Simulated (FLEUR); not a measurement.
# NbRu: equation of state with LDA (von Barth-Hedin)

NbRu:

```
Ru Nb
1.0
     3.18400    0.00000    0.00000
     0.00000    3.18400    0.00000
     0.00000    0.00000    3.18400
Ru Nb
1 1
Direct
  0.50000 0.50000 0.50000
  0.00000 0.00000 0.00000
```

```
Program                  : FLEUR MaX-R8.1 (later development tree)
Task                     : equation of state
Functional               : LDA (von Barth-Hedin)
Potentials or basis      : all-electron
Basis                    : FLAPW
Kmax                     : 4 1/bohr
k mesh                   : 8 × 8 × 8
Occupations              : fermi-dirac, width 0.05 eV
Spin                     : no spin polarisation
inpgen profile           : fast
Gmax                     : 20 1/bohr
Muffin-tin radii         : Ru 2.34, Nb 2.34 bohr
lmax                     : Ru 7, Nb 7
Local orbitals a species : Ru 5, Nb 5
```

The equilibrium volume is 15.14 Å³/atom (rough: see the caveat) and the bulk modulus is 268 GPa (rough).

Energy against volume, from the lowest point:
```
volume (Å³/atom)  energy (meV/atom)
          15.171               0.00
          15.494               6.73
          16.139              49.28
          16.785             125.00
          17.108             172.78
```

Caveat: small basis for a fit; the minimum lies near or beyond the end of the volumes run.
